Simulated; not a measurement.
MnGe:

```
Ge Mn
1.0
     4.72500    0.00000    0.00000
     0.00000    4.72500    0.00000
     0.00000    0.00000    4.72500
Ge Mn
4 4
Direct
  0.15764 0.15764 0.15764
  0.65764 0.34236 0.84236
  0.84236 0.65764 0.34236
  0.34236 0.84236 0.65764
  0.86289 0.86289 0.86289
  0.36289 0.63711 0.13711
  0.13711 0.36289 0.63711
  0.63711 0.13711 0.36289
```

The cell is a database's computed one.

Program: an electronic-structure code. Alike in all runs: task single point; level PBEsol; potentials or basis built-in PAW; cell as given; k mesh 6 × 6 × 6; cutoff (eV) 420; smearing fermi-dirac 0.05 eV. Hardware: 4 threads of Arm Neoverse V1, on a shared host.

Q: Order these runs on this cell by their wall time, lowest first.
A. spin collinear, ferrimagnetic start
B. spin off
C. spin collinear, ferromagnetic start

A: B (5 s), C (48 s), A (200 s).

Caveats: the starting moments weren't kept (some runs).
